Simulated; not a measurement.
# SbAs: LAPW beside PAW, part 2 of 2

The same cell of SbAs is computed with LAPW, all electrons, PAW on the default files and datasets made for this crystal, to set the results side by side.

DFT PBE; a database cell (COD). «Crystal datasets» are all-electron PAW datasets made for this crystal. The steps go on from the part before.

## (4) Datasets made for this crystal

input.yaml reads:

```yaml
crystal:
  lattice:
    - [2.0127488605, 1.1620610964, 3.61233]
    - [-2.0127488605, 1.1620610964, 3.61233]
    - [0.0, -2.3241221929, 3.61233]
  atoms:
    - { symbol: Sb, position: [0.5, 0.5, 0.5] }
    - { symbol: As, position: [0.0, 0.0, 0.0] }
kpoints:
  mp_grid: { grid: [11, 11, 11] }
  band_path:
    path:
      - [0.0, 0.0, 0.0]
      - [0.5, 0.5, 0.5]
      - [0.7643424303, 0.2356575697, 0.5]
      - [0.5, -0.2356575697, 0.2356575697]
      - [0.5, 0.0, 0.0]
      - [0.0, 0.0, 0.0]
      - [0.3678287848, -0.3678287848, 0.0]
      - [0.6321712152, 0.0, 0.3678287848]
      - [0.5, 0.0, 0.5]
    npoints: 8
scf:
  occupations: { method: fermi_dirac, width: 0.05 }
hamiltonian:
  xc: pbe
  pseudopotentials: { kind: all_electron, datasets: crystal }
output:
  forces: true
  stress: true
  eigenvalues: true
  efg: { contact_densities: true }
```

On the command line:

```console
> dft run input.yaml --threads 1 --pin off --max-ram 2048MiB --backend cpu --events-out ev --progress --plain --runs-dir out
```

The program printed:

```text
hamiltonian.pseudopotentials.datasets: crystal makes datasets for this crystal and solves the spheres of its atoms anew in each pass: cutoff 180.0 eV, the density's 720.0 eV; for an error of 0.50 meV an atom under PBE, 1.0 meV for the cell; an energy difference from a run of another recipe may be off by several times the error for the cell, under r2SCAN by more, where some 0.1 meV an atom stays at smaller errors; As in spheres of 1.376 Å, 5 of its electrons in bands; Sb in spheres of 1.376 Å, 5 of its electrons in bands, 10 on its site; only band paths and densities of states list, in semicore columns, the levels of the semicore shells that are solved separately: 4d of Sb
Sb: output.efg is read without spin–orbit coupling, which moves field gradients at and beside such atoms by some per cent and up to a factor of two; PAW files take it under magnetization.noncollinear and magnetization.spin_orbit
Engine: dft
Pseudopotentials: kind: all_electron
Pseudopotential: Sb, paw, valence charge 15, recommended cutoff 180 eV (normal), Koelling and Harmon's equation, gaussian nucleus
Pseudopotential: As, paw, valence charge 5, recommended cutoff 180 eV (normal), Koelling and Harmon's equation, gaussian nucleus
Functional definition: PBE
  parameter kappa = 0.804
  parameter beta = 0.06672455060314922
  exchange = pbe_x(kappa = kappa, mu = beta*pi^2/3)
  correlation = pbe_c(beta = beta)
Crystal: 2 atoms, lattice volume = 50.694 Å³
Basis set: ecut = 180 eV, 283 PW (Γ), exchange–correlation on 40×40×40 points (8 copies of the dense FFT grid, shifted against one another)
Bands: 9, of which v1, the nominal top of the filled ones, is band 5 counted from 1 (4 counted from 0)
Symmetry: 12 space group operations
Space group: R-3m (ITA 166), of the structure as read, at distance tolerance 3.7e-5 Å
k-points: 146 of 1331
Non-local potential: Sb, projectors of the file, l = 0: 1, l = 1: 1
Non-local potential: As, projectors of the file, l = 0: 1, l = 1: 1
PAW form: soft (Blöchl's): semilocal exchange-correlation on the pseudo side does not see the compensation charge
PAW one-centre angular grid: Sb, 110 points (default); XC on its mesh's 1863 points in the sphere
PAW one-centre angular grid: As, 110 points (default); XC on its mesh's 1909 points in the sphere
Initial density: superposition of atomic densities (neutral atoms: chi_scale 0, normalization atom)
Initial wavefunctions: pseudopotential atomic-orbital guess
Functional: x = pbe(κ = 0.804, μ = 0.2195149727645171), c = pbe(β = 0.06672455060314922)
iter 1 solved again at ethr=2.96e-3 eV; its pass at ethr=1.00e-1 eV (dr2=2.96e-1 eV) is discarded
SCF iter   1: F=—  HF=-237892.072849 eV  |F-HF|=—  |Δ(HF+E_count)|=         —  Δρ=1.96e-2  dr2=3.22e-1  ethr=2.96e-3  ⟨swp⟩=4.5  Hψ=9257  notcnv=0
preconditioner: auto → none  [metal: Δε(μ)=0.011 eV  Ē_g=9.200 eV  σ=0.050 eV  W_gap=0.06  n_scr=8 (ndim 8)  ℏωp=16.5 eV  f_vac=0.000  D(μ)=0.73/eV (n_scr^D=0)  sad-step TF]
SCF iter   2: F=—  HF=-237891.984767 eV  |F-HF|=—  |Δ(HF+E_count)|=   8.81e-2  Δρ=9.86e-3  dr2=6.05e-2  ethr=2.96e-3  ⟨swp⟩=2.5  Hψ=2706  notcnv=0  defer=4
iter 3 solved again at ethr=1.92e-5 eV; its pass at ethr=6.05e-4 eV (dr2=1.92e-3 eV) is discarded
SCF iter   3: F=—  HF=-237891.973666 eV  |F-HF|=—  |Δ(HF+E_count)|=   1.11e-2  Δρ=2.15e-3  dr2=1.87e-3  ethr=1.92e-5  ⟨swp⟩=2.2  Hψ=5898  notcnv=0  defer=3
SCF iter   4: F=—  HF=-237891.973255 eV  |F-HF|=—  |Δ(HF+E_count)|=   4.11e-4  Δρ=8.09e-4  dr2=2.87e-4  ethr=1.87e-5  ⟨swp⟩=2.0  Hψ=2085  notcnv=0  defer=2
SCF iter   5: F=—  HF=-237891.973089 eV  |F-HF|=—  |Δ(HF+E_count)|=   1.66e-4  Δρ=1.14e-4  dr2=9.06e-6  ethr=2.87e-6  ⟨swp⟩=2.2  Hψ=3147  notcnv=0  defer=2
SCF iter   6: F=—  HF=-237891.973087 eV  |F-HF|=—  |Δ(HF+E_count)|=   1.94e-6  Δρ=7.10e-5  dr2=5.89e-6  ethr=9.06e-8  ⟨swp⟩=3.0  Hψ=2671  notcnv=0  defer=1
SCF iter   7: F=—  HF=-237891.973086 eV  |F-HF|=—  |Δ(HF+E_count)|=   7.91e-7  Δρ=3.67e-5  dr2=1.59e-6  ethr=5.89e-8  ⟨swp⟩=3.0  Hψ=2415  notcnv=0  defer=1
SCF iter   8: F=—  HF=-237891.973086 eV  |F-HF|=—  |Δ(HF+E_count)|=   4.48e-7  Δρ=1.05e-5  dr2=1.35e-7  ethr=1.59e-8  ⟨swp⟩=2.0  Hψ=2078  notcnv=0  defer=1
SCF iter   9: F=-237891.973086 eV  HF=-237891.973086 eV  |F-HF|=7.57e-10  |Δ(HF+E_count)|=   5.87e-8  Δρ=1.26e-6  dr2=1.25e-9  ethr=1.35e-9  ⟨swp⟩=2.2  Hψ=2117  notcnv=0  defer=1
SCF 1 converged in 9 iterations: F = -237891.973085 eV  dr2 = 1.25e-9
  Residual-converged pass: ⟨swp⟩=3.0  Hψ=2557  notcnv=0  max |occ|·‖R‖ = 5.2e-6 eV (tolerance 5.3e-6 eV)  dr2=1.17e-9  dr2_onsite=2.52e-10  max |Δocc| = 8.9e-10
NSCF: frozen V_eff on 65 k-points
SCF converged after 9 iterations
Free energy (F): -237891.973085 eV
Harris-Foulkes:  -237891.973085 eV  (|F-HF|=7.57e-10)
Internal energy: -237891.965156 eV  (E = F + TS)
E sigma→0 (E₀):  -237891.969121 eV
Entropy (-TS):   -0.007929 eV (-3.965 meV/atom)
Past the cutoff: the bands carry plane waves up to 1.75 times it, of which those up to 1.5 times it add -0.000058 eV an atom, each by itself; the spheres take 0.000050 eV an atom off the energy for waves past 1.75 times it
By the cutoff:   a pressure is off by up to 0.004 GPa (1.2 times the spheres' own share and the shells' term, over an atom's volume, and 0.004 GPa: a bound that held against runs at twice the plane waves)
Past the cutoffs: a stress includes 0.0003 GPa for waves and charges beyond them, in addition to the slope of what the spheres take
In the spheres:  the bands' charges fall short by 5.3e-7 e at most (sound up to 1e-3), those of shells solved beside the bands by 1.1e-6 e (sound up to 5e-4)
Fermi energy:    12.141347 eV
--- Per-component energies (eV) ---
  The terms above E_closure are by the made datasets' own strengths, without shells solved beside the bands.
--- Forces (eV/Å), atoms counted from 1 ---
  atom   1  Sb    -0.00000000    -0.00000000    -0.00000000
  atom   2  As    -0.00000000     0.00000000    -0.00000000
  max |Σ_I F_I| component: 7.89e-30 eV/Å
--- Stress (GPa, compression-positive) ---
        0.235226      -0.000000      -0.000000
        0.000000       0.235226       0.000000
        0.000000       0.000000      -3.681151
  P = ⅓ Tr σ = -1.0702 GPa (-10.702 kbar)
  It holds what live shells' own plane waves past their cutoff add
--- PAW observables at the nuclei: V_zz in 10²¹ V/m², potentials from the cell's mean, atoms counted from 1 ---
  atom   1  Sb V_zz =    +2.465412   η = 0.0000   by run symmetry: allowed
            electrostatic potential = -8409.183375 V   contact ρ = 1350025.065197 e/Å³
  atom   2  As V_zz =    +4.169510   η = 0.0000   by run symmetry: allowed
            electrostatic potential = -4516.692604 V   contact ρ = 235591.959778 e/Å³
--- Band table (eV; the first three rows and the last of 146) ---
  k-point 0: bands = ["-1.2027", "6.9881", "9.7029", "10.8805", "10.8805", "15.7075", "15.7075", "16.1493"]
  k-point 1: bands = ["-1.1037", "6.6295", "9.7972", "10.8767", "10.9453", "15.2635", "15.2738", "15.6660"]
  k-point 2: bands = ["-0.8089", "5.7585", "9.9594", "10.8841", "11.1279", "14.2955", "14.3933", "14.7891"]
  k-point 145: bands = ["0.9519", "2.0405", "10.3168", "11.1883", "11.8105", "13.0456", "13.5560", "14.7227"]
```

Wall time 9.5 s (1 thread of Intel Xeon Platinum 8488C (Sapphire Rapids), shared host); peak memory 0.52 GiB.

Result: pressure -1.07 GPa; no gap; Vzz Sb1 2.47 (η = 0.00), As2 4.17 (η = 0.00) (10²¹ V/m²).

```csv
atom,contact density (e/Å³)
Sb1,1350025
As2,235592
```

## (5) Comparison

| method | pressure (GPa) | Vzz Sb1 (10²¹ V/m²) | Vzz As2 (10²¹ V/m²) | SCF cycles, all passes |
| --- | --- | --- | --- | --- |
| LAPW | -1.06 | – | – | 7 |
| PAW | -1.07 | 2.53 | 4.18 | 6 |
| crystal datasets | -1.07 | 2.47 | 4.17 | 9 |

## (6) Outcome

The summary covers parts 1 to 2.

```
           quantity                                              value
           pressure  LAPW -1.06, PAW -1.07, crystal datasets -1.07 GPa
         gap (LAPW)                                               none
Bader charges (PAW)                             Sb1 +0.41, As2 -0.41 e
  highest ELF (PAW)                               0.67, 0.90 Å from As
```

The pressure of -1.1 GPa pushes the cell to shrink, with the atoms held in place. Bands cross the Fermi level: the crystal is a metal at this level. Within 0.3 eV of the Fermi level the largest projected share is Sb 5p (49 %). The projection holds only the free atom's occupied shells (Sb 5s, Sb 5p, As 4s, As 4p in this range). The field gradient at As2, the largest by crystal datasets, is 4.18 by PAW and 4.17 by crystal datasets (10²¹ V/m²), within 5 %. Spin–orbit coupling is left out, which moves gradients at and beside heavy atoms by some per cent and at worst by a factor of two. PAW lies less than 0.01 GPa from LAPW in pressure. The price, with the outputs that each input asks for: 32 s for LAPW against 17 s for PAW, about 1.9 to one. Spin-orbit coupling is left out, though the cell holds Sb; in elements this heavy it can shift bands and gaps by tenths of an eV.
